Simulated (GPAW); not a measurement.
# SiO2 (R32) in GPAW: notebook

The runs below take SiO2 through single point, band structure, with TB-mBJ, r2SCAN.

Everything below comes from runs of GPAW 26.7.0. Logs are shortened: lines on timing, memory, paths and dates and some standing lists are left out, and cuts for length are marked. The log counts tension as positive stress, the text compression.

## (1) The crystal as given

The structure is trigonal, space group R32 (No. 155). The conventional cell has a = 7.951 Å, b = 7.951 Å, c = 7.850 Å, α = 90.00°, β = 90.00°, γ = 120.00°. Si (site symmetry 2) has 4 O at 1.61 to 1.62 Å as nearest neighbours. O (site symmetry 2) is surrounded by 2 Si at 1.61 Å. Around O (site symmetry 2) lie 2 Si at 1.62 Å.

The cell comes from a database or a generator and needn't be the stable form of this composition.

## (2) Single point, TB-mBJ

File run.py:

```python
from ase import Atoms
from ase.dft.bandgap import bandgap
from ase.io import write
from gpaw import GPAW, PW

atoms = Atoms(['Si', 'Si', 'Si', 'O', 'O', 'O', 'O', 'O', 'O'],
              cell=[[3.9755720963, 2.29529762, 2.6165425814],
                    [-3.9755720963, 2.29529762, 2.6165425814],
                    [0.0, -4.59059524, 2.6165425814]],
              scaled_positions=[[0.28432908, 0.5, 0.71567092],
                                [0.5, 0.71567092, 0.28432908],
                                [0.71567092, 0.28432908, 0.5],
                                [0.333518335, 0.666481665, 0.0],
                                [0.666481665, 0.0, 0.333518335],
                                [0.0, 0.333518335, 0.666481665],
                                [0.69051177, 0.5, 0.30948823],
                                [0.5, 0.30948823, 0.69051177],
                                [0.30948823, 0.69051177, 0.5]],
              pbc=True)

calc = GPAW(mode=PW(800),
            xc='TB09',
            kpts={'size': (4, 4, 4), 'gamma': True},
            occupations={'name': 'fermi-dirac', 'width': 0.05},
            nbands=43,
            convergence={'density': 1e-05, 'energy': 1e-05},
            eigensolver='cg',
            maxiter=150,
            txt='gpaw.txt')
atoms.calc = calc
energy = atoms.get_potential_energy()
calc.write('gs.gpw')
write('result.traj', atoms)
print('Fermi level:', round(calc.get_fermi_level(), 4), 'eV')
print(f'Gap: {bandgap(calc)[0]:.4f} eV, direct: {bandgap(calc, direct=True)[0]:.4f} eV')
```

Potentials or basis: GPAW PAW data sets for LDA (gpaw-data 1.2.1), pw.

The run is started by

```
$ OMP_NUM_THREADS=1 python run.py
```

gpaw.txt:

```text
___ ___ ___ _ _ _
 |   |   |_  | | | |
 | | | | | . | | | |
 |__ |  _|___|_____|  26.7.0
 |___|_|

Input parameters:
  convergence: {density: 1e-05,
                energy: 1e-05}
  eigensolver: cg
  kpts: {gamma: True,
         size: (4, 4, 4)}
  maxiter: 150
  mode: {ecut: 800.0,
         name: pw}
  nbands: 43
  occupations: {name: fermi-dirac,
                width: 0.05}
  xc: TB09

System changes: positions, numbers, cell, pbc, initial_charges, initial_magmoms

Initialize ...

species:
  Si:
    name:    Silicon
    Z:       14.0
    valence: 4
    core:    10
    charge:  0.0  # [|e|]
    compensation charges:
      type: gauss
      rc: 0.33  # [Å]
      lmax: 2
    cutoffs:
      filter: 1.86  # [Å]
      core: 2.06  # [Å]
    projectors
    | kind |    occ | energy [eV] | rcut [Å] |
    |------|--------|-------------|----------|
    |   3s |  2.000 |     -10.878 |    1.058 |
    |   3p |  2.000 |      -4.162 |    1.058 |
    |    s |        |      16.334 |    1.058 |
    |    p |        |      23.049 |    1.058 |
    |    d |        |       0.000 |    1.058 |

    Using partial waves for Si as LCAO basis

  O:
    name:    Oxygen
    Z:       8.0
    valence: 6
    core:    2
    charge:  0.0  # [|e|]
    compensation charges:
      type: gauss
      rc: 0.21  # [Å]
      lmax: 2
    cutoffs:
      filter: 1.17  # [Å]
      core: 0.83  # [Å]
    projectors
    | kind |    occ | energy [eV] | rcut [Å] |
    |------|--------|-------------|----------|
    |   2s |  2.000 |     -23.752 |    0.688 |
    |   2p |  4.000 |      -9.195 |    0.598 |
    |    s |        |       3.459 |    0.688 |
    |    p |        |      18.016 |    0.598 |
    |    d |        |       0.000 |    0.619 |

    Using partial waves for O as LCAO basis

Reference energy: -35743.587959  # eV

Spin-paired calculation

Convergence criteria:
 Maximum [total energy] change in last 3 cyles: 1e-05 eV / valence electron
 Maximum integral of absolute [dens]ity change: 1e-05 electrons / valence electron
 Maximum integral of absolute [eigenst]ate change: 4e-08 eV^2 / valence electron
 Maximum number of scf [iter]ations: 150
 (Square brackets indicate name in SCF output, whereas a 'c' in
 the SCF output indicates the quantity has converged.)

Symmetries present (total): 6

  ( 1  0  0)  ( 0  1  0)  ( 0  0  1)  ( 0  0 -1)  ( 0 -1  0)  (-1  0  0)
  ( 0  1  0)  ( 0  0  1)  ( 1  0  0)  ( 0 -1  0)  (-1  0  0)  ( 0  0 -1)
  ( 0  0  1)  ( 1  0  0)  ( 0  1  0)  (-1  0  0)  ( 0  0 -1)  ( 0 -1  0)

64 k-points: 4 x 4 x 4 Monkhorst-Pack grid + [1/8,1/8,1/8]
13 k-points in the irreducible part of the Brillouin zone
       k-points in crystal coordinates                weights
   0:     0.00000000    0.00000000    0.00000000          1/64
   1:     0.25000000    0.00000000   -0.25000000          6/64
   2:     0.25000000    0.00000000    0.00000000          6/64
   3:     0.25000000    0.25000000   -0.25000000          6/64
   4:     0.25000000    0.25000000    0.00000000          6/64
   5:     0.25000000    0.25000000    0.25000000          2/64
   6:     0.50000000    0.00000000    0.00000000          3/64
   7:     0.50000000    0.25000000   -0.25000000          6/64
   8:     0.50000000    0.25000000    0.00000000         12/64
   9:     0.50000000    0.25000000    0.25000000          6/64
          ...
  12:     0.50000000    0.50000000    0.50000000          1/64

Wave functions: Plane wave expansion
  Cutoff energy: 800.000 eV
  Number of coefficients (min, max): 7341, 7378
  Pulay-stress correction: 0.000000 eV/Ang^3 (de/decut=0.000000)
  Using FFTW library
  ScaLapack parameters: grid=1x1, blocksize=None
  Wavefunction extrapolation:
    Improved wavefunction reuse through dual PAW basis

Occupation numbers: Fermi-Dirac:
  width: 0.0500  # eV

Eigensolver
   CG(niter=4, rtol=3.0e-01)

Densities:
  Coarse grid: 35*35*35 grid
  Fine grid: 70*70*70 grid
  Total Charge: 0.000000

Density mixing:
  Method: separate
  Backend: msr1
  Linear mixing parameter: 0.05
  old densities: 10
  Width of damping distribution: 1.1
  Damping of long wavelength oscillations: 20

Hamiltonian:
  XC and Coulomb potentials evaluated on a 70*70*70 grid
  Using the TB09 Exchange-Correlation functional
  External potential:
    NoExternalPotential

XC parameters: TB09 with 2 nearest neighbor stencil

Number of atoms: 9
Number of atomic orbitals: 36
Number of bands in calculation: 43
Number of valence electrons: 48
Bands to converge: occupied

... initialized

Initializing position-dependent things.

Density initialized from atomic densities
Creating initial wave functions:
  36 bands from LCAO basis set
  7 bands from random numbers

           Si  O
        O       Si
         Si  O
                   O
        O

Atomic positions and initial magnetic moments

Positions:
   0 Si    -0.857415   -1.485087    3.924814    ( 0.0000,  0.0000,  0.0000)
   1 Si    -0.857415    1.485087    3.924814    ( 0.0000,  0.0000,  0.0000)
   2 Si     1.714831    0.000000    3.924814    ( 0.0000,  0.0000,  0.0000)
   3 O     -1.323720    2.295298    2.616543    ( 0.0000,  0.0000,  0.0000)
   4 O      2.649646   -0.001274    2.616543    ( 0.0000,  0.0000,  0.0000)
   5 O     -1.325926   -2.294024    2.616543    ( 0.0000,  0.0000,  0.0000)
   6 O      0.757393    1.311844    3.924814    ( 0.0000,  0.0000,  0.0000)
   7 O      0.757393   -1.311844    3.924814    ( 0.0000,  0.0000,  0.0000)
   8 O     -1.514787    0.000000    3.924814    ( 0.0000,  0.0000,  0.0000)

Unit cell:
           periodic     x           y           z      points  spacing
  1. axis:    yes    3.975572    2.295298    2.616543    35     0.1479
  2. axis:    yes   -3.975572    2.295298    2.616543    35     0.1479
  3. axis:    yes    0.000000   -4.590595    2.616543    35     0.1479

  Lengths:   5.283925   5.283925   5.283925
  Angles:   97.595668  97.595668  97.595668

Effective grid spacing dv^(1/3) = 0.1495

iter:   1  2816.235383
iter:   2  2851.911625   +1.28  -0.59
iter:   3  2845.280012   +0.57  -0.88
iter:   4  2860.557911   -0.15  -0.81
iter:   5  2874.793121   -0.02  -1.02
iter:   6  2884.587073   -0.45  -1.24
iter:   7  2888.500253   -1.21  -1.47
iter:   8  2887.866221   -1.26  -1.74
iter:   9  2888.946848   -2.28  -1.71
iter:  10  2892.571336   -1.13  -1.82
[... 44 further cycles ...]
iter:  55  2895.920164   -7.11  -4.94
iter:  56  2895.926442   -6.87  -5.48c
iter:  57  2895.920023   -7.03  -5.40c
iter:  58  2895.922511   -6.85  -5.32c
iter:  59  2895.918468   -7.80c -5.27c
iter:  60  2895.920641   -7.56c -5.12c
iter:  61  2895.918977   -8.28c -5.78c
iter:  62  2895.919464   -7.96c -5.70c
iter:  63  2895.919296   -8.86c -6.09c
iter:  64  2895.919262c  -9.05c -6.01c

Converged after 64 iterations.

Dipole moment: (0.000000, 0.000000, -0.000000) |e|*Ang

Energy contributions relative to reference atoms: (reference = -35743.587959)

Kinetic:        +12.645670
Potential:      +17.091531
External:        +0.000000
XC:            +2868.625923
Entropy (-ST):   -0.000000
Local:           -2.443862
SIC:             +0.000000
--------------------------
Free energy:   +2895.919262
Extrapolated:  +2895.919262

Showing only first 2 kpts
 Kpt  Band  Eigenvalues  Occupancy
  0    22      0.47843    2.00000
  0    23      0.74109    2.00000
  0    24     10.00233    0.00000
  0    25     13.00807    0.00000

  1    22      0.41524    2.00000
  1    23      0.65141    2.00000
  1    24     10.76139    0.00000
  1    25     12.99351    0.00000

Fermi level: 2.18458

Gap: 9.252 eV
Transition (v -> c):
  (s=0, k=5, n=23, [0.25, 0.25, 0.25]) -> (s=0, k=0, n=24, [0.00, 0.00, 0.00])
Direct/indirect transitions are different
Direct gap: 9.261 eV
Transition at: (s=0, k=0, n=23, [0.00, 0.00, 0.00])
Writing to gs.gpw (mode='')
```

stdout:

```text
Fermi level: 2.1846 eV
Gap: 9.2524 eV, direct: 9.2612 eV
```

It took 9.8 min on 1 thread of Arm Neoverse V2, shared host; peak memory 0.38 GiB.

Results:

- Band gap on the k mesh: 9.25 eV, indirect (least direct gap 9.26 eV)

Levels at points of the mesh, in eV from the valence-band top:
```csv
k point,band 20,band 21,band 22,band 23,band 24,band 25,band 26,band 27,band 28,band 29
"(0.00, 0.00, 0.00)",-0.70,-0.70,-0.27,-0.27,-0.01,9.25,12.26,12.26,12.40,13.15
"(0.50, 0.00, 0.00)",-0.86,-0.72,-0.67,-0.24,-0.02,10.48,11.68,12.13,12.75,13.25
"(0.50, 0.50, 0.00)",-0.84,-0.83,-0.71,-0.37,-0.13,11.04,12.15,12.40,12.63,12.93
"(0.50, 0.50, 0.50)",-0.85,-0.83,-0.83,-0.64,-0.64,12.31,12.31,12.63,12.90,13.66
```

Caveat: a model potential gives levels but no total energy; the PAW data sets were made with another functional, which shifts forces and pressure a little. A k mesh can miss the band edges.

## (3) Band structure, r2SCAN

run.py: that of step 2 with these lines changed.

```diff
@@ -3,2 +3,3 @@
 from ase.io import write
+from ase.units import GPa
 from gpaw import GPAW, PW
@@ -21,3 +22,3 @@
 calc = GPAW(mode=PW(800),
-            xc='TB09',
+            xc='MGGA_X_R2SCAN+MGGA_C_R2SCAN',
             kpts={'size': (4, 4, 4), 'gamma': True},
@@ -26,3 +27,2 @@
             convergence={'density': 1e-05, 'energy': 1e-05},
-            eigensolver='cg',
             maxiter=150,
@@ -31,5 +31,18 @@
 energy = atoms.get_potential_energy()
+forces = atoms.get_forces()
+stress = atoms.get_stress()
 calc.write('gs.gpw')
 write('result.traj', atoms)
+print(f'Energy: {energy:.6f} eV')
+print('Forces (eV/A):')
+print(forces.round(4))
+print('Stress (GPa):', (stress / GPa).round(3))
 print('Fermi level:', round(calc.get_fermi_level(), 4), 'eV')
 print(f'Gap: {bandgap(calc)[0]:.4f} eV, direct: {bandgap(calc, direct=True)[0]:.4f} eV')
+
+path = atoms.cell.bandpath('GPZQGFP1Q1LZ', npoints=80, eps=1e-4)
+bs_calc = calc.fixed_density(kpts=path, symmetry='off', nbands=69,
+                             convergence={'bands': 'CBM+6.0', 'eigenstates': 1e-6}, txt='bands.txt')
+bs = bs_calc.band_structure()
+bs.write('bs.json')
+print(f'Gap on the path: {bandgap(bs_calc)[0]:.4f} eV')
```

Potentials or basis: GPAW PAW data sets (gpaw-data 1.2.1), pw.

The run is started by

```
$ OMP_NUM_THREADS=1 python run.py
```

gpaw.txt:

```text
__  _  _
 | _ |_)|_||  |
 |__||  | ||/\| - 26.7.0

Input parameters:
  mode=PW(ecut=800.0),
  convergence={'density': 1e-05, 'energy': 1e-05},
  kpts=MonkhorstPack(size=(4, 4, 4), gamma=True),
  maxiter=150,
  nbands=43,
  occupations=Occupations(name='fermi-dirac', width=0.05),
  xc=XC(name='MGGA_X_R2SCAN+MGGA_C_R2SCAN')

Diagonalizing LCAO Hamiltonian
Converting LCAO to pw mode

           Si  O
        O       Si
         Si  O
                   O
        O

Atoms  # Å, Bohr magnetons
|   | symbol |         x |         y |        z |    initial magnetic moments |
|---|--------|-----------|-----------|----------|-----------------------------|
| 0 |     Si | -0.857415 | -1.485087 | 3.924814 | ( 0.0000,  0.0000,  0.0000) |
| 1 |     Si | -0.857415 |  1.485087 | 3.924814 | ( 0.0000,  0.0000,  0.0000) |
| 2 |     Si |  1.714831 |  0.000000 | 3.924814 | ( 0.0000,  0.0000,  0.0000) |
| 3 |      O | -1.323720 |  2.295298 | 2.616543 | ( 0.0000,  0.0000,  0.0000) |
| 4 |      O |  2.649646 | -0.001274 | 2.616543 | ( 0.0000,  0.0000,  0.0000) |
| 5 |      O | -1.325926 | -2.294024 | 2.616543 | ( 0.0000,  0.0000,  0.0000) |
| 6 |      O |  0.757393 |  1.311844 | 3.924814 | ( 0.0000,  0.0000,  0.0000) |
| 7 |      O |  0.757393 | -1.311844 | 3.924814 | ( 0.0000,  0.0000,  0.0000) |
| 8 |      O | -1.514787 |  0.000000 | 3.924814 | ( 0.0000,  0.0000,  0.0000) |

Unit cell  # Å
| periodic |         x |         y |        z |  lengths |    angles |
|----------|-----------|-----------|----------|----------|-----------|
|      yes |  3.975572 |  2.295298 | 2.616543 | 5.283925 | 97.595668 |
|      yes | -3.975572 |  2.295298 | 2.616543 | 5.283925 | 97.595668 |
|      yes |  0.000000 | -4.590595 | 2.616543 | 5.283925 | 97.595668 |

Number of symmetries: 6
Symmetry operations  # r_c * U_cc + t_c -> r_c
|   | kind |            matrix            |
|---|------|------------------------------|
| 0 |  E   |  1, 0, 0,  0, 1, 0,  0, 0, 1 |
| 1 |  C3  |  0, 1, 0,  0, 0, 1,  1, 0, 0 |
| 2 |  C3  |  0, 0, 1,  1, 0, 0,  0, 1, 0 |
| 3 |  C2  |  0, 0,-1,  0,-1, 0, -1, 0, 0 |
| 4 |  C2  |  0,-1, 0, -1, 0, 0,  0, 0,-1 |
| 5 |  C2  | -1, 0, 0,  0, 0,-1,  0,-1, 0 |

BZ-sampling:
  Number of BZ points: 64
  Number of IBZ points: 13

  Monkhorst-Pack size: [4, 4, 4]
  Monkhorst-Pack shift: [0.125, 0.125, 0.125]

K-points  # in reciprocal-cell coordinates
|     |                                coordinates |     weight |
|-----|--------------------------------------------|------------|
|   0 | (  0.00000000,   0.00000000,   0.00000000) | 0.01562500 |
|   1 | (  0.25000000,   0.00000000,  -0.25000000) | 0.09375000 |
|   2 | (  0.25000000,   0.00000000,   0.00000000) | 0.09375000 |
|   3 | (  0.25000000,   0.25000000,  -0.25000000) | 0.09375000 |
|   4 | (  0.25000000,   0.25000000,   0.00000000) | 0.09375000 |
|   5 | (  0.25000000,   0.25000000,   0.25000000) | 0.03125000 |
[... 76 lines left out ...]

    Using partial waves for O as LCAO basis

Reference energy: -35904.146557  # eV

eigensolver:
  PPCG
  Converge bands: occupied
  niter=2

density mixing:
  MSR1-Mixer
  Pratt-step length: 0.05
  Maximum mixing coefficient: 0.75
  Old densities: 10
  SVD Regularization: 0.005
  Good broyden scale: 1.0
  Trust region scale: 1.0
  Backstep threshold: 4.0
  History deletion threshold: 6.0
  Fourier metric: weight=20.0, sigma=0.015

occupation numbers:
  Fermi-Dirac:
    width: 0.0500  # eV

poisson solver:
  ecut: 6400.0  # eV

xc functional:
  name: MGGA_X_R2SCAN+MGGA_C_R2SCAN with 2 nearest neighbor stencil

convergence criteria:
[... 6 lines left out ...]
|iter     | |      energy | eigst |  dens |
|---------|-|-------------|-------|-------|
|iter:   1| | -116.280497 | +0.60 |       |
|iter:   2| |  -94.021512 | -1.21 | -0.69 |
|iter:   3| |  -88.827645 | -0.46 | -0.73 |
|iter:   4| |  -89.146136 | -1.99 | -1.29 |
|iter:   5| |  -89.262429 | -2.79 | -1.59 |
|iter:   6| |  -89.261205 | -3.78 | -2.37 |
|iter:   7| |  -89.261520 | -5.11 | -2.90 |
|iter:   8| |  -89.261614c| -5.94 | -3.28 |
|iter:   9| |  -89.261620c| -7.01 | -3.89 |
|iter:  10| |  -89.261620c| -7.59c| -4.83 |
|iter:  11| |  -89.261620c| -8.34c| -5.37c|

Converged in 11 steps
Energy contributions relative to reference atoms: (reference = -35904.146557)

Energy contributions:
  Kinetic:          74.124284
  Coulomb:         -66.835553
  Zero:              0.870737
  External:          0.000000
  Xc:              -97.421088
  Entropy:          -0.000000
  Spinorbit:         0.000000
  ----------------------------
  Free energy:     -89.261620
  Extrapolated:    -89.261620

dipole moment: (22.217408, 12.827227, -7.311259)  # |e|*Ang

Fermi level: 0.379
Eigenvalues  # (at kpt = [0.000, 0.000, 0.000])
| band index |      eig [eV] | occ [0-2] |
|------------|---------------|-----------|
|          0 |       -21.311 |     2.000 |
|        ... |               |           |
|         16 |        -2.780 |     2.000 |
|         17 |        -2.780 |     2.000 |
|         18 |        -2.726 |     2.000 |
|         19 |        -1.855 |     2.000 |
|         20 |        -1.855 |     2.000 |
|         21 |        -1.363 |     2.000 |
[... 8 lines left out ...]
|         30 |        10.234 |     0.000 |
|         31 |        11.009 |     0.000 |
|        ... |               |           |
|         42 |        15.714 |     0.000 |

Gap: 6.429 eV
Transition (v -> c):
  (s=0, k=0, n=23, [0.00, 0.00, 0.00]) -> (s=0, k=0, n=24, [0.00, 0.00, 0.00])
No difference between direct/indirect transitions

Forces  # eV/Ang
|        x |        y |        z |
|----------|----------|----------|
|  0.06128 |  0.10615 | -0.00000 |  # Si   0
|  0.06128 | -0.10615 | -0.00000 |  # Si   1
| -0.12257 |  0.00000 |  0.00000 |  # Si   2
| -0.21528 | -0.00000 |  0.00000 |  # O    3
|  0.10764 |  0.18644 |  0.00000 |  # O    4
|  0.10764 | -0.18644 | -0.00000 |  # O    5
|  0.12539 |  0.21718 |  0.00000 |  # O    6
|  0.12539 | -0.21718 | -0.00000 |  # O    7
| -0.25078 | -0.00000 |  0.00000 |  # O    8

Stress tensor  # eV/Ang^3
|         x |         y |         z |
|-----------|-----------|-----------|
| -0.015868 | -0.000000 |  0.000000 |
| -0.000000 | -0.015868 | -0.000000 |
|  0.000000 | -0.000000 | -0.018519 |

# Writing to gs.gpw (mode='')
```

Wall time 16 min (1 thread of Intel Xeon Platinum 8488C (Sapphire Rapids), shared host); peak memory 1.2 GiB.

Results:

```yaml
Free_energy: -89.2616 eV
Pressure: 2.7 GPa
Largest_force: 0.251 eV/Å
Band_gap_on_the_k_mesh: 6.43 eV, direct
Band_gap_along_the_path: 6.41 eV, indirect (least direct gap 6.43 eV)
```

Forces in eV/Å, atoms in the order of the input:
```
Si   0.061  0.106  0.000
Si   0.061 -0.106  0.000
Si  -0.123  0.000  0.000
O   -0.215  0.000  0.000
O    0.108  0.186  0.000
O    0.108 -0.186  0.000
O    0.125  0.217  0.000
O    0.125 -0.217  0.000
O   -0.251  0.000  0.000
```

Levels at the corners of the path, in eV from the valence-band top:
| point | band 20 | band 21 | band 22 | band 23 | band 24 | band 25 | band 26 | band 27 | band 28 | band 29 |
| --- | --- | --- | --- | --- | --- | --- | --- | --- | --- | --- |
| Γ | -0.86 | -0.86 | -0.37 | -0.37 | -0.02 | 6.41 | 9.90 | 10.42 | 10.58 | 10.58 |
| P | -1.00 | -1.00 | -0.94 | -0.91 | -0.61 | 9.27 | 9.82 | 10.15 | 10.79 | 10.93 |
| Z | -1.02 | -1.01 | -1.01 | -0.80 | -0.80 | 9.31 | 9.79 | 10.52 | 10.52 | 11.04 |
| Q | -1.01 | -1.00 | -0.94 | -0.74 | -0.40 | 9.19 | 9.74 | 9.89 | 10.73 | 10.82 |
| Γ | -0.86 | -0.86 | -0.37 | -0.37 | -0.02 | 6.41 | 9.90 | 10.42 | 10.58 | 10.58 |
| F | -1.05 | -0.99 | -0.83 | -0.47 | -0.17 | 8.71 | 9.50 | 9.56 | 10.11 | 10.73 |
| P1 | -1.00 | -1.00 | -0.94 | -0.91 | -0.61 | 9.27 | 9.82 | 10.15 | 10.79 | 10.93 |
| Q1 | -1.01 | -1.00 | -0.94 | -0.74 | -0.40 | 9.19 | 9.74 | 9.89 | 10.73 | 10.82 |
| L | -1.08 | -0.88 | -0.82 | -0.30 | -0.06 | 8.10 | 8.45 | 9.88 | 10.62 | 11.45 |
| Z | -1.02 | -1.01 | -1.01 | -0.80 | -0.80 | 9.31 | 9.79 | 10.52 | 10.52 | 11.04 |

Caveat: the PAW data sets were made with another functional, which shifts forces and pressure a little.
